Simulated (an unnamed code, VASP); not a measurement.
Given: the input of a run of the unnamed code on TaN.

Contents of input.yaml:

```yaml
crystal:
  lattice:
    - [0.0, 2.1934322028, 2.1934322028]
    - [2.1934322028, 0.0, 2.1934322028]
    - [2.1934322028, 2.1934322028, 0.0]
  atoms:
    - { symbol: Ta, position: [0.5, 0.5, 0.5] }
    - { symbol: "N", position: [0.0, 0.0, 0.0] }
hamiltonian:
  xc: pbe
  pseudopotentials: { kind: paw }
kpoints:
  mp_grid: { grid: [10, 10, 10] }
scf:
  occupations: { method: fermi_dirac, width: 0.05 }
output:
  forces: true
  stress: true
  eigenvalues: true
```

Potentials or basis: unnamed-code PAW.

Command:

```bash
$ dft run input.yaml --threads 1 --pin off --max-ram 3584MiB --backend cpu --events-out ev --progress --plain --runs-dir out
```

Translate it to VASP 6.6.1. Potentials there: VASP PAW PBE potentials, release 64 (Ta_pv, N).

As run (the cutoff follows the program's own potentials):

INCAR

```
SYSTEM = TaN
ALGO = Normal
EDIFF = 1E-7
ENCUT = 520
GGA = PE
ISIF = 2
ISMEAR = -1
LASPH = .TRUE.
LCHARG = .FALSE.
LREAL = .FALSE.
LWAVE = .FALSE.
NBANDS = 15
NELM = 80
PREC = Accurate
SIGMA = 0.05
```

KPOINTS

```
k-points
0
G
  10 10 10
  0 0 0
```

The input POSCAR:

```
TaN
1.0
    0.0000000000      2.1934322028      2.1934322028
    2.1934322028      0.0000000000      2.1934322028
    2.1934322028      2.1934322028      0.0000000000
Ta N
1 1
Direct
    0.5000000000      0.5000000000      0.5000000000
    0.0000000000      0.0000000000      0.0000000000
```

Potentials or basis: VASP PAW PBE potentials, release 64 (Ta_pv, N).

Run with:

```sh
$ cat potpaw_PBE.64/Ta_pv/POTCAR potpaw_PBE.64/N/POTCAR > POTCAR
$ mpirun -np 1 vasp_std > vasp.out
```

Both were run:

|  | VASP | unnamed code | unnamed code less VASP |
| --- | --- | --- | --- |
| gap on the k mesh at the Fermi level (eV) | none | none | - |
| pressure (GPa) | 7.9 | 7.0 | -0.87 |

A gap of «none» marks a metal or a gap that the smearing closes. The functional is the same, so the differences come from potentials, cutoffs and numerics. The two sets of potentials don't hold the same shells in valence.

Caveats: the pressure holds a Pulay correction of +0.5 GPa for the finite cutoff (unnamed code). Spin-orbit coupling is left out, which matters for the levels of Ta.

Run times:

|  | unnamed code | VASP |
| --- | --- | --- |
| wall time | 0.92 s | not given |
| run on | 1 thread | 1 core |
| processor | Intel Xeon at 2.3 GHz | Intel Xeon Platinum 8488C (Sapphire Rapids) |
| launch command | `dft run input.yaml --threads 1 --pin off --max-ram 3584MiB --backend cpu --events-out ev --progress --plain --runs-dir out` | `mpirun -np 1 vasp_std > vasp.out` |

Each time is that of a single run on a shared host, so it is rough. A run may also have computed things that aren't shown. The unnamed code was a development build.
